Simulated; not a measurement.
# TlCrS2 (R3m): reference runs

Aim: a first look at TlCrS2 with PBE, on the cell as given and on a disturbed one, then over a range of volumes.

Program: an electronic-structure code. These are calculated values, not measurements. Logs are shortened: lines on timing, memory, paths and dates and some standing lists are left out, and cuts for length are marked.

## (1) The structure

It takes space group R3m (No. 160, trigonal). Conventional cell: a = 3.538 Å, b = 3.538 Å, c = 21.920 Å, α = 90.00°, β = 90.00°, γ = 120.00°. Around Tl (site symmetry 3m) lie 6 S at 3.16 Å and 6 Tl at 3.54 Å. Cr (site symmetry 3m) has 6 S at 2.39 Å as nearest neighbours. S (site symmetry 3m) is surrounded by 3 Cr at 2.39 Å. Around S (site symmetry 3m) lie 3 Cr at 2.39 Å.

## (2) Single point, PBE, collinear spin, ferromagnetic start

input.yaml reads:

```yaml
crystal:
  lattice:
    - [1.769, 1.0213326262, 7.3066666667]
    - [-1.769, 1.0213326262, 7.3066666667]
    - [0.0, -2.0426652524, 7.3066666667]
  atoms:
    - { symbol: Tl, position: [0.8333, 0.8333, 0.8333] }
    - { symbol: Cr, position: [0.0, 0.0, 0.0], spin: 3.0 }
    - { symbol: S, position: [0.39, 0.39, 0.39] }
    - { symbol: S, position: [0.61, 0.61, 0.61] }
hamiltonian:
  xc: pbe
  pseudopotentials: { kind: paw }
magnetization:
  spin_polarized: true
kpoints:
  mp_grid: { grid: [9, 9, 9] }
scf:
  occupations: { method: fermi_dirac, width: 0.05 }
output:
  forces: true
  stress: true
  eigenvalues: true
```

Potentials or basis: built-in PAW.

Run with:

```sh
> dft run input.yaml --threads 2 --pin off --max-ram 5120MiB --backend cpu --events-out ev --progress --plain --runs-dir out
```

Output:

```text
Warning: RAYON_NUM_THREADS=2 ignored (pool sized by the plan → 2); use --threads N
basis.fft_grid_basis auto: the FFT boxes are laid along the combinations [[1, 0, -1], [0, 1, -1], [0, 0, 1]] of the cell's own vectors, 3.538, 3.538 and 7.587 Å long. The dense box has 24×24×54 points. Along the cell's own vectors, as sized, it would have 54×54×54, 5.06 times as many. Of the 6 symmetry operations that the crystal satisfies within crystal.symmetry.tolerance (time reversal apart; of a slab, those that keep its plane) the dense box along the cell's own vectors carries 6, and the one as laid loses 4 of those. basis.fft_grid_basis: typed keeps the cell's own vectors: state it where this run's energies or levels are differenced outside the engine with another run's, or held beside a run that keeps those vectors.
Engine: dft, aarch64-unknown-linux-gnu
Pseudopotentials: kind: paw
Pseudopotential: Tl, paw, valence charge 13, recommended cutoff 420 eV (normal), Tl.paw
Pseudopotential: Cr, paw, valence charge 14, recommended cutoff 420 eV (normal), Cr.paw
Pseudopotential: S, paw, valence charge 6, recommended cutoff 420 eV (normal), S.paw
Functional definition: PBE
  parameter kappa = 0.804
  parameter beta = 0.06672455060314922
  exchange = pbe_x(kappa = kappa, mu = beta*pi^2/3)
  correlation = pbe_c(beta = beta)
Crystal: 4 atoms, lattice volume = 79.207 Å³
Basis set: ecut = 420 eV, 1531 PW (Γ), FFT grids on a1−a3, a2−a3, a3, exchange–correlation on 48×48×108 points (8 copies of the dense FFT grid, shifted against one another)
Bands: 26, of which v1, the nominal top of the filled ones, is band 20 counted from 1 (19 counted from 0)
Symmetry: 6 space group operations
Space group: R3m (ITA 160), of the structure as read, at distance tolerance 4.3e-5 Å
Magnetic group: BNS 160.65 (UNI 1295), of the structure as read, at distance tolerance 4.3e-5 Å
k-points: 85 of 729 (time reversal used)
Non-local potential: Tl, projectors of the file, l = 0: 2, l = 1: 2, l = 2: 2, l = 3: 1
Non-local potential: Cr, projectors of the file, l = 0: 3, l = 1: 2, l = 2: 3, l = 3: 1
Non-local potential: S, projectors of the file, l = 0: 2, l = 1: 2, l = 2: 2
PAW form: soft (Blöchl's): semilocal exchange-correlation on the pseudo side does not see the compensation charge
PAW one-centre angular grid: Tl, 590 points (default); XC on 64 Gauss nodes
PAW one-centre angular grid: Cr, 590 points (default); XC on 64 Gauss nodes
PAW one-centre angular grid: S, 110 points (default); XC on 64 Gauss nodes
[... 14 lines left out ...]
SCF iter   7: F=—  HF=-16628.295300 eV  |F-HF|=—  |Δ(HF+E_count)|=   8.12e-5  Δρ=7.91e-4 (↑7.91e-4 ↓2.65e-4)  dr2=8.73e-4  dr2_m=5.95e-5  M=2.975 μB ∫|m|=3.245 μB  β_m=0.86  ethr=2.87e-6  ⟨swp⟩=2.0  Hψ=8395  notcnv=0  defer=165
SCF iter   8: F=—  HF=-16628.295451 eV  |F-HF|=—  |Δ(HF+E_count)|=   1.51e-4  Δρ=3.46e-4 (↑3.46e-4 ↓1.48e-4)  dr2=2.44e-4  dr2_m=8.24e-6  M=2.976 μB ∫|m|=3.247 μB  β_m=0.93  ethr=2.24e-6  ⟨swp⟩=1.5  Hψ=4729  notcnv=0  defer=165
SCF iter   9: F=—  HF=-16628.295446 eV  |F-HF|=—  |Δ(HF+E_count)|=   4.85e-6  Δρ=2.92e-5 (↑2.92e-5 ↓2.47e-5)  dr2=4.11e-6  dr2_m=4.68e-8  M=2.977 μB ∫|m|=3.248 μB  β_m=0.87  ethr=6.25e-7  ⟨swp⟩=2.4  Hψ=6857  notcnv=0  defer=165
SCF iter  10: F=—  HF=-16628.295439 eV  |F-HF|=—  |Δ(HF+E_count)|=   6.56e-6  Δρ=1.31e-5 (↑1.31e-5 ↓1.05e-5)  dr2=8.91e-7  dr2_m=4.41e-9  M=2.977 μB ∫|m|=3.248 μB  β_m=0.94  ethr=1.05e-8  ⟨swp⟩=2.5  Hψ=7352  notcnv=0  defer=165
SCF iter  11: F=—  HF=-16628.295440 eV  |F-HF|=—  |Δ(HF+E_count)|=   2.58e-7  Δρ=3.59e-6 (↑3.59e-6 ↓3.12e-6)  dr2=8.44e-8  dr2_m=2.60e-10  M=2.977 μB ∫|m|=3.248 μB  β_m=0.97  ethr=2.28e-9  ⟨swp⟩=2.0  Hψ=6107  notcnv=0  defer=165
SCF iter  12: F=-16628.295440 eV  HF=-16628.295440 eV  |F-HF|=2.90e-8  |Δ(HF+E_count)|=   3.35e-8  Δρ=3.29e-6 (↑3.29e-6 ↓2.19e-6)  dr2=3.67e-8  dr2_m=2.78e-10  M=2.977 μB ∫|m|=3.248 μB  ethr=2.16e-10  ⟨swp⟩=4.8  Hψ=15185  notcnv=0
SCF 1 converged in 12 iterations: F = -16628.295440 eV  dr2 = 3.67e-8
SCF converged after 12 iterations
Magnetization: 2.9769 μB (20.9884 up, 18.0116 down)
Absolute magnetization: 3.2484 μB (∫|ρ↑−ρ↓|, with the PAW one-centre terms)
Spin contamination: 0.0659 ħ² per cell (⟨S²⟩ above its minimum at these occupations)
Per-site moments (μB) at R_I (Å): [(0.014107330380757233, 1.3033200893074768), (2.6385966525822724, 0.9861577162299467), (-0.03378931416608438, 0.9861577162299467), (-0.04314992229468865, 0.9861577162299467)]
Free energy (F): -16628.295440 eV
Harris-Foulkes:  -16628.295440 eV  (|F-HF|=2.90e-8)
Internal energy: -16628.289561 eV  (E = F + TS)
E sigma→0 (E₀):  -16628.292500 eV
Entropy (-TS):   -0.005879 eV (-1.470 meV/atom)
Fermi energy:    10.020450 eV
--- Per-component energies (eV) ---
  E_band       = -234.476957
  E_kinetic    = 890.379554
  E_local      = -3159.735826  (includes V_loc(G=0)·N_el)
  E_nonlocal   = 456.173647
  E_hartree    = 1298.387191
  E_xc         = -565.568353
  E_vxc        = -496.143734  (∫ρ·V_xc dr)
  E_paw        = -12560.363997  (= ΣΔE_a)
  E_vpaw       = -521.934410  (= ΣTr[D̂ρ^β])
  E_aug_tail   = 0.000412  (compensation charges beyond the density's cutoff)
  E_ewald      = -2987.562188
  E_smearing   = -0.005879  (= −TS)
  E_closure    = 0.000000  (closes the sum)
  Σ components = -16628.295440   (vs F -16628.295440, Δ=0.00e0)
--- Forces (eV/Å), atoms counted from 1 ---
  atom   1  Tl     0.00000000     0.00000000     0.01231362
  atom   2  Cr    -0.00000000     0.00000000     0.07817359
  atom   3  S      0.00000000     0.00000000     0.24384455
  atom   4  S      0.00000000     0.00000000    -0.33434968
  max |Σ_I F_I| component: 1.79e-5 eV/Å
--- Stress (GPa, compression-positive) ---
        4.155591       0.000000       0.000000
        0.000000       4.155591      -0.000000
        0.000000      -0.000000       4.185402
  P = ⅓ Tr σ = 4.1655 GPa (41.655 kbar)
--- Band table (eV; the first three rows and the last of 170) ---
  k-point 0 ↑: bands = ["-62.9065", "-34.2759", "-34.2484", "-34.2484", "-4.3816", "-2.7130", "-1.7733", "-1.7733", "-1.7696", "-1.4517", "-1.4517", "1.5170", "6.0111", "6.0111", "6.3364", "7.4448", "8.3863", "8.3863", "9.1322", "9.1322", "9.5406", "12.1923", "12.1923", "14.5722", "15.3397", "16.8115"]
  k-point 1 ↑: bands = ["-62.9063", "-34.2755", "-34.2514", "-34.2492", "-4.2483", "-2.6985", "-1.7946", "-1.7305", "-1.7199", "-1.4586", "-1.4500", "1.7102", "5.6240", "6.0753", "6.3487", "7.8224", "7.9526", "8.0726", "8.7604", "9.3201", "9.9427", "11.5350", "12.0737", "14.9204", "15.6571", "16.1907"]
  k-point 2 ↑: bands = ["-62.9058", "-34.2744", "-34.2589", "-34.2510", "-3.8772", "-2.6655", "-1.8473", "-1.6199", "-1.6027", "-1.4762", "-1.4470", "2.2874", "5.0579", "6.0474", "6.2343", "7.0503", "7.6241", "8.5246", "8.6130", "9.3950", "9.9263", "10.8535", "11.8827", "13.6228", "14.7474", "16.1253"]
  k-point 84 ↓: bands = ["-59.9974", "-31.4161", "-31.3888", "-31.3860", "-4.0947", "-2.9237", "-1.7858", "-1.7239", "-1.7038", "-1.4720", "-1.4553", "2.4983", "4.8080", "6.5842", "6.7368", "8.3124", "8.8382", "9.7887", "11.1572", "11.3651", "11.8441", "12.8659", "13.0734", "13.9617", "15.6987", "16.4652"]
```

It took 26 s on 2 threads of Arm Neoverse V1, shared host; peak memory 0.54 GiB.

Results:

- Free energy: -16628.2954 eV
- Pressure: 4.2 GPa
- Largest force: 0.334 eV/Å
- Band gap on the k mesh: none (metal or under the smearing width)
- Net moment: 2.98 μB per cell
- Absolute moment: 3.25 μB per cell
- Site moments: Tl +0.01; Cr +2.64; S -0.03, -0.04 μB

Forces on the atoms (eV/Å):
```
Tl   0.000  0.000  0.012
Cr   0.000  0.000  0.078
S    0.000  0.000  0.244
S    0.000  0.000 -0.334
```

Levels at points of the mesh, in eV from the Fermi level:
Spin up:
```
           k point  band 19  band 20  band 21  band 22  band 23  band 24
(0.00, 0.00, 0.00)    -0.89    -0.89    -0.48     2.17     2.17     4.55
```
Spin down:
| k point | band 15 | band 16 | band 17 | band 18 | band 19 | band 20 | band 21 | band 22 |
| --- | --- | --- | --- | --- | --- | --- | --- | --- |
| (0.00, 0.00, 0.00) | -3.11 | -2.60 | -0.90 | -0.90 | 1.03 | 1.03 | 1.93 | 3.31 |

Caveat: a cell with one magnetic atom can't hold antiferromagnetic order, which such compounds often take. Spin-orbit coupling is left out, which matters for the levels of Tl.

## (3) Single point, PBE, collinear spin, ferromagnetic start (atoms moved at random, drawn with an rms of 0.05 Å)

Edit input.yaml of step 2 so:

```diff
@@ -6,6 +6,6 @@
   atoms:
-    - { symbol: Tl, position: [0.8333, 0.8333, 0.8333] }
-    - { symbol: Cr, position: [0.0, 0.0, 0.0], spin: 3.0 }
-    - { symbol: S, position: [0.39, 0.39, 0.39] }
-    - { symbol: S, position: [0.61, 0.61, 0.61] }
+    - { symbol: Tl, position: [0.834294, 0.838009, 0.832253] }
+    - { symbol: Cr, position: [0.008326, 0.001291, -0.006868], spin: 3.0 }
+    - { symbol: S, position: [0.397101, 0.360834, 0.405966] }
+    - { symbol: S, position: [0.609637, 0.608522, 0.610223] }
 hamiltonian:
```

Potentials or basis: built-in PAW.

Run with:

```sh
> dft run input.yaml --threads 2 --pin off --max-ram 5120MiB --backend cpu --events-out ev --progress --plain --runs-dir out
```

Output:

```text
Warning: RAYON_NUM_THREADS=2 ignored (pool sized by the plan → 2); use --threads N
basis.fft_grid_basis auto: the FFT boxes are laid along the combinations [[1, 0, -1], [0, 1, -1], [0, 0, 1]] of the cell's own vectors, 3.538, 3.538 and 7.587 Å long. The dense box has 24×24×54 points. Along the cell's own vectors, as sized, it would have 54×54×54, 5.06 times as many. basis.fft_grid_basis: typed keeps the cell's own vectors: state it where this run's energies or levels are differenced outside the engine with another run's, or held beside a run that keeps those vectors.
Engine: dft, aarch64-unknown-linux-gnu
Pseudopotentials: kind: paw
Pseudopotential: Tl, paw, valence charge 13, recommended cutoff 420 eV (normal), Tl.paw
Pseudopotential: Cr, paw, valence charge 14, recommended cutoff 420 eV (normal), Cr.paw
Pseudopotential: S, paw, valence charge 6, recommended cutoff 420 eV (normal), S.paw
Functional definition: PBE
  parameter kappa = 0.804
  parameter beta = 0.06672455060314922
  exchange = pbe_x(kappa = kappa, mu = beta*pi^2/3)
  correlation = pbe_c(beta = beta)
Crystal: 4 atoms, lattice volume = 79.207 Å³
Basis set: ecut = 420 eV, 1531 PW (Γ), FFT grids on a1−a3, a2−a3, a3, exchange–correlation on 48×48×108 points (8 copies of the dense FFT grid, shifted against one another)
Bands: 26, of which v1, the nominal top of the filled ones, is band 20 counted from 1 (19 counted from 0)
Symmetry: 1 space group operations
Space group: P1 (ITA 1), of the structure as read, at distance tolerance 4.3e-5 Å
Magnetic group: BNS 1.1 (UNI 1), of the structure as read, at distance tolerance 4.3e-5 Å
k-points: 365 of 729 (time reversal used)
Non-local potential: Tl, projectors of the file, l = 0: 2, l = 1: 2, l = 2: 2, l = 3: 1
Non-local potential: Cr, projectors of the file, l = 0: 3, l = 1: 2, l = 2: 3, l = 3: 1
Non-local potential: S, projectors of the file, l = 0: 2, l = 1: 2, l = 2: 2
PAW form: soft (Blöchl's): semilocal exchange-correlation on the pseudo side does not see the compensation charge
PAW one-centre angular grid: Tl, 590 points (default); XC on 64 Gauss nodes
PAW one-centre angular grid: Cr, 590 points (default); XC on 64 Gauss nodes
PAW one-centre angular grid: S, 110 points (default); XC on 64 Gauss nodes
Initial density: superposition of atomic densities (chi_scale 0.1, normalization cell, long waves kept (reshape's long-wave potential 0.34 eV rms))
Starting moments: Σ|m| = 3 μB on 1 of 4 sites
Initial wavefunctions: pseudopotential atomic-orbital guess
Functional: x = pbe(κ = 0.804, μ = 0.2195149727645171), c = pbe(β = 0.06672455060314922)
SCF iter   1: F=—  HF=-16628.661219 eV  |F-HF|=—  |Δ(HF+E_count)|=         —  Δρ=3.78e-2 (↑3.78e-2 ↓2.85e-2)  dr2=4.14e0  dr2_m=1.13e-1  M=2.648 μB ∫|m|=2.841 μB  β_m=0.30  ethr=3.10e-3  ⟨swp⟩=6.0  Hψ=78794  notcnv=0
Mixer restart at iter 1: flushing history
preconditioner: auto → Kerker (q_TF=auto, 2.424 Å⁻¹)  [metal: Δε(μ)=0.002 eV  Ē_g=10.392 eV  σ=0.050 eV  W_gap=0.01  n_scr=22 (ndim 8)  ℏωp=23.2 eV  f_vac=0.000  D(μ)=2.45/eV (n_scr^D=22)]
spin=Collinear: Kerker preconditioning applied to the charge; magnetization (m = ρ↑ − ρ↓) channel mixes plain (no charge-response kernel on spin).
SCF iter   2: F=—  HF=-16628.387084 eV  |F-HF|=—  |Δ(HF+E_count)|=   2.74e-1  Δρ=2.04e-2 (↑1.71e-2 ↓2.04e-2)  dr2=9.12e-1  dr2_m=1.13e-1  M=2.848 μB ∫|m|=3.076 μB  β_m=0.40  ethr=3.10e-3  ⟨swp⟩=2.8  Hψ=39203  notcnv=0  defer=632
SCF iter   3: F=—  HF=-16628.265544 eV  |F-HF|=—  |Δ(HF+E_count)|=   1.22e-1  Δρ=1.21e-2 (↑1.21e-2 ↓1.06e-2)  dr2=1.66e-1  dr2_m=6.29e-2  M=2.926 μB ∫|m|=3.182 μB  β_m=0.64  ethr=2.34e-3  ⟨swp⟩=2.0  Hψ=26048  notcnv=0  defer=622
SCF iter   4: F=—  HF=-16628.238979 eV  |F-HF|=—  |Δ(HF+E_count)|=         —  Δρ=3.10e-3 (↑3.10e-3 ↓1.24e-3)  dr2=1.29e-2  dr2_m=1.33e-3  M=2.972 μB ∫|m|=3.238 μB  β_m=0.64  ethr=4.24e-4  ⟨swp⟩=3.0  Hψ=38746  notcnv=0  defer=679
Mixer restart at iter 4: flushing history
SCF iter   5: F=—  HF=-16628.243688 eV  |F-HF|=—  |Δ(HF+E_count)|=   4.71e-3  Δρ=9.19e-4 (↑9.19e-4 ↓7.97e-4)  dr2=3.65e-3  dr2_m=4.48e-5  M=2.970 μB ∫|m|=3.233 μB  β_m=0.80  ethr=3.30e-5  ⟨swp⟩=2.2  Hψ=30498  notcnv=0  defer=699
SCF iter   6: F=—  HF=-16628.244247 eV  |F-HF|=—  |Δ(HF+E_count)|=   5.60e-4  Δρ=6.67e-4 (↑6.67e-4 ↓4.46e-4)  dr2=1.48e-3  dr2_m=1.53e-5  M=2.972 μB ∫|m|=3.236 μB  β_m=0.82  ethr=9.35e-6  ⟨swp⟩=2.1  Hψ=27920  notcnv=0  defer=687
SCF iter   7: F=—  HF=-16628.244135 eV  |F-HF|=—  |Δ(HF+E_count)|=   1.12e-4  Δρ=7.97e-4 (↑7.97e-4 ↓2.50e-4)  dr2=8.16e-4  dr2_m=6.80e-5  M=2.970 μB ∫|m|=3.231 μB  β_m=0.89  ethr=3.80e-6  ⟨swp⟩=2.0  Hψ=35941  notcnv=0  defer=699
SCF iter   8: F=—  HF=-16628.244305 eV  |F-HF|=—  |Δ(HF+E_count)|=   1.70e-4  Δρ=3.49e-4 (↑3.49e-4 ↓1.34e-4)  dr2=2.20e-4  dr2_m=1.01e-5  M=2.971 μB ∫|m|=3.232 μB  β_m=0.94  ethr=2.09e-6  ⟨swp⟩=1.5  Hψ=20260  notcnv=0  defer=699
SCF iter   9: F=—  HF=-16628.244301 eV  |F-HF|=—  |Δ(HF+E_count)|=   3.57e-6  Δρ=3.32e-5 (↑3.32e-5 ↓2.42e-5)  dr2=3.87e-6  dr2_m=5.87e-8  M=2.971 μB ∫|m|=3.233 μB  β_m=0.89  ethr=5.63e-7  ⟨swp⟩=2.4  Hψ=30269  notcnv=0  defer=699
SCF iter  10: F=—  HF=-16628.244295 eV  |F-HF|=—  |Δ(HF+E_count)|=   6.80e-6  Δρ=8.98e-6 (↑8.98e-6 ↓8.44e-6)  dr2=5.07e-7  dr2_m=1.58e-9  M=2.972 μB ∫|m|=3.233 μB  β_m=0.94  ethr=9.93e-9  ⟨swp⟩=2.6  Hψ=32715  notcnv=0  defer=699
SCF iter  11: F=—  HF=-16628.244295 eV  |F-HF|=—  |Δ(HF+E_count)|=   1.86e-7  Δρ=2.56e-6 (↑2.56e-6 ↓2.33e-6)  dr2=5.59e-8  dr2_m=1.25e-10  M=2.972 μB ∫|m|=3.233 μB  β_m=0.97  ethr=1.30e-9  ⟨swp⟩=2.0  Hψ=25549  notcnv=0  defer=699
SCF iter  12: F=-16628.244295 eV  HF=-16628.244295 eV  |F-HF|=7.49e-9  |Δ(HF+E_count)|=   1.77e-8  Δρ=1.73e-6 (↑1.73e-6 ↓1.27e-6)  dr2=1.14e-8  dr2_m=6.88e-11  M=2.972 μB ∫|m|=3.233 μB  ethr=1.43e-10  ⟨swp⟩=4.7  Hψ=64754  notcnv=0
SCF 1 converged in 12 iterations: F = -16628.244295 eV  dr2 = 1.14e-8
SCF converged after 12 iterations
Magnetization: 2.9715 μB (20.9858 up, 18.0142 down)
Absolute magnetization: 3.2333 μB (∫|ρ↑−ρ↓|, with the PAW one-centre terms)
Spin contamination: 0.0672 ħ² per cell (⟨S²⟩ above its minimum at these occupations)
Per-site moments (μB) at R_I (Å): [(0.01449406156627701, 1.2860324152665823), (2.560689805284042, 0.9447171711535828), (-0.034494924525294714, 0.9447171711535828), (-0.036790522517748656, 0.9853411755057297)]
Free energy (F): -16628.244295 eV
Harris-Foulkes:  -16628.244295 eV  (|F-HF|=7.49e-9)
Internal energy: -16628.237433 eV  (E = F + TS)
E sigma→0 (E₀):  -16628.240864 eV
Entropy (-TS):   -0.006862 eV (-1.715 meV/atom)
Fermi energy:    10.034161 eV
--- Per-component energies (eV) ---
  E_band       = -234.753877
  E_kinetic    = 890.893652
  E_local      = -3176.657817  (includes V_loc(G=0)·N_el)
  E_nonlocal   = 456.233576
  E_hartree    = 1306.588277
  E_xc         = -565.714882
  E_vxc        = -496.343601  (∫ρ·V_xc dr)
  E_paw        = -12560.436079  (= ΣΔE_a)
  E_vpaw       = -522.060745  (= ΣTr[D̂ρ^β])
  E_aug_tail   = 0.000404  (compensation charges beyond the density's cutoff)
  E_ewald      = -2979.144563
  E_smearing   = -0.006862  (= −TS)
  E_closure    = 0.000000  (closes the sum)
  Σ components = -16628.244295   (vs F -16628.244295, Δ=0.00e0)
--- Forces (eV/Å), atoms counted from 1 ---
  atom   1  Tl     0.01692041    -0.01470583    -0.02683705
  atom   2  Cr     0.19087627    -0.57939297    -0.42319288
  atom   3  S     -0.32882812     0.54968548     0.73268179
  atom   4  S      0.12103075     0.04441649    -0.28266224
  max |Σ_I F_I| component: 1.04e-5 eV/Å
--- Stress (GPa, compression-positive) ---
        4.161025       0.461922      -0.915276
        0.461922       5.247904       1.071061
       -0.915276       1.071060       4.954330
  P = ⅓ Tr σ = 4.7878 GPa (47.878 kbar)
--- Band table (eV; the first three rows and the last of 730) ---
  k-point 0 ↑: bands = ["-62.8934", "-34.2621", "-34.2411", "-34.2391", "-4.4301", "-2.7037", "-1.7731", "-1.7714", "-1.7671", "-1.4514", "-1.4494", "1.5202", "5.8990", "5.9527", "6.2978", "7.4796", "8.3173", "8.3536", "9.0967", "9.2441", "9.5876", "12.1518", "12.3334", "14.5906", "15.2431", "16.8261"]
  k-point 1 ↑: bands = ["-62.8932", "-34.2617", "-34.2441", "-34.2398", "-4.2961", "-2.6903", "-1.7915", "-1.7291", "-1.7200", "-1.4574", "-1.4503", "1.7125", "5.5544", "6.0202", "6.3145", "7.7620", "7.9532", "8.0544", "8.7472", "9.4062", "9.9585", "11.6275", "12.0644", "14.8901", "15.6061", "16.2123"]
  k-point 2 ↑: bands = ["-62.8927", "-34.2609", "-34.2516", "-34.2416", "-3.9227", "-2.6603", "-1.8442", "-1.6185", "-1.6038", "-1.4747", "-1.4508", "2.2867", "5.0302", "6.0286", "6.2044", "6.9880", "7.5884", "8.4808", "8.6192", "9.4613", "9.9431", "10.9263", "11.8568", "13.6430", "14.7384", "16.0568"]
  k-point 364 ↓: bands = ["-60.0016", "-31.4448", "-31.4073", "-31.3943", "-2.9524", "-2.6697", "-1.9089", "-1.5123", "-1.4963", "-1.4103", "-1.3944", "3.5833", "4.8054", "6.0105", "6.7046", "6.9594", "7.4116", "7.5432", "10.4446", "10.9842", "11.8192", "12.0534", "12.9271", "13.1484", "14.6322", "15.8038"]
```

It took 1.9 min on 2 threads of Arm Neoverse V1, shared host; peak memory 1.2 GiB.

Results:

```
Free energy            : -16628.2443 eV
Pressure               : 4.8 GPa
Largest force          : 0.973 eV/Å
Band gap on the k mesh : none (metal or under the smearing width)
Net moment             : 2.97 μB per cell
Absolute moment        : 3.23 μB per cell
Site moments           : Tl +0.01; Cr +2.56; S -0.03, -0.04 μB
```

Forces on the atoms (eV/Å):
```
Tl   0.017 -0.015 -0.027
Cr   0.191 -0.579 -0.423
S   -0.329  0.550  0.733
S    0.121  0.044 -0.283
```

Levels at points of the mesh, in eV from the Fermi level:
Spin up:
| k point | band 17 | band 18 | band 19 | band 20 | band 21 | band 22 | band 23 | band 24 | band 25 | band 26 |
| --- | --- | --- | --- | --- | --- | --- | --- | --- | --- | --- |
| (0.00, 0.00, 0.00) | -1.72 | -1.68 | -0.94 | -0.79 | -0.45 | 2.12 | 2.30 | 4.56 | 5.21 | 6.79 |
Spin down:
```
           k point  band 16  band 17  band 18  band 19  band 20  band 21
(0.00, 0.00, 0.00)    -2.58    -0.98    -0.90     0.99     1.03     1.93
```

Caveat: a cell with one magnetic atom can't hold antiferromagnetic order, which such compounds often take. Spin-orbit coupling is left out, which matters for the levels of Tl.

(Continued in part 2 of 2.)
